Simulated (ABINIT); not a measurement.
A calculation with ABINIT 10.8.3 (patched build) of BRh (native input, structure from a POSCAR):

Contents of run.abi:

```
# Pseudopotentials
pp_dirpath "./"
pseudos "Rh.GGA_PBE-JTH.xml, B.GGA_PBE-JTH.xml"

# Structure
structure "poscar:POSCAR"
natom 4

# Plane-wave basis
ecut 435.382180 eV
pawecutdg 32.0

# k points
kptopt 1
ngkpt 9 9 7
nshiftk 1
shiftk 0.0 0.0 0.0

# Exchange and correlation
ixc 11

# Bands and occupations
nband 24
occopt 3
tsmear 0.00183747

# SCF cycle
nstep 100
tolvrs 1.0e-9

# Output
iomode 3
prtwf 0
prtden 0
prteig 0
prtebands 0
```

File POSCAR:

```
BRh
1.0
    3.3770702812      0.0000000000      0.0000000000
   -1.6885351406      2.9246286539      0.0000000000
    0.0000000000      0.0000000000      4.0956848600
Rh B
2 2
Direct
    0.3333333333      0.6666666667      0.2500000000  Rh
    0.6666666667      0.3333333333      0.7500000000  Rh
    0.0000000000      0.0000000000      0.5000000000  B
    0.0000000000      0.0000000000      0.0000000000  B
```

Potentials or basis: JTH PAW PBE v2.0.

The run is started by

```sh
$ abinit run.abi > log 2>&1
```

The cell comes from a database or a generator and needn't be the stable form of this composition.

Write the same calculation in another form: ASE script, structure from a POSCAR.

As run:

File run.py:

```python
import json, os
import numpy as np
from ase.units import GPa
from ase.calculators.abinit import Abinit, AbinitProfile
from ase.io import read

atoms = read('POSCAR')

profile = AbinitProfile(command='abinit', pp_paths=[os.path.abspath('pseudos')])
params = dict(
    pps='pawxml', xc='PBE',
    ecut=435.3822,
    pawecutdg=870.7644,
    kptopt=1,
    ngkpt=[9, 9, 7],
    nshiftk=1,
    shiftk=[0.0, 0.0, 0.0],
    ixc=11,
    nband=24,
    occopt=3,
    tsmear=0.05,
    nstep=100,
    tolvrs=1e-09,
    prtwf=0,
    prtden=0,
)

atoms.calc = Abinit(profile=profile, directory='run', **params)
energy = atoms.get_potential_energy()
forces = atoms.get_forces()
stress = atoms.get_stress()
print(f'energy {energy:.6f} eV')
print('forces (eV/A)')
print(np.round(forces, 5))
print('stress (GPa, Voigt, tension positive)', np.round(stress / GPa, 4))
json.dump(dict(energy=energy, forces=forces.tolist(), stress=stress.tolist(), cell=atoms.cell.tolist(), frac=atoms.get_scaled_positions(wrap=False).tolist()), open('results.json', 'w'))
```

The input POSCAR:

```
BRh
1.0
    3.3770702812      0.0000000000      0.0000000000
   -1.6885351406      2.9246286539      0.0000000000
    0.0000000000      0.0000000000      4.0956848600
Rh B
2 2
Direct
    0.3333333333      0.6666666667      0.2500000000
    0.6666666667      0.3333333333      0.7500000000
    0.0000000000      0.0000000000      0.5000000000
    0.0000000000      0.0000000000      0.0000000000
```

Potentials or basis: JTH PAW PBE v2.0.

Command:

```sh
$ python run.py
```

Both were run:

|  | native input, structure from a POSCAR | ASE script, structure from a POSCAR |
| --- | --- | --- |
| Pressure | 3.2 GPa | 3.2 GPa |
| Band gap on the k mesh | none (metal or under the smearing width) | none (metal or under the smearing width) |
| Valence electrons inside the program's atomic spheres | Rh 15.04; B 1.73 | Rh 15.04; B 1.73 |

Keys that steer only the numerical path or the files written may differ.

Cost: of two timed runs behind this (PBE single point; inputs of 4 atoms), the shorter needed 45 s of wall time and the longer 46 s, on one thread of Arm Neoverse V1. The hosts were shared with other jobs, which can slow a run.
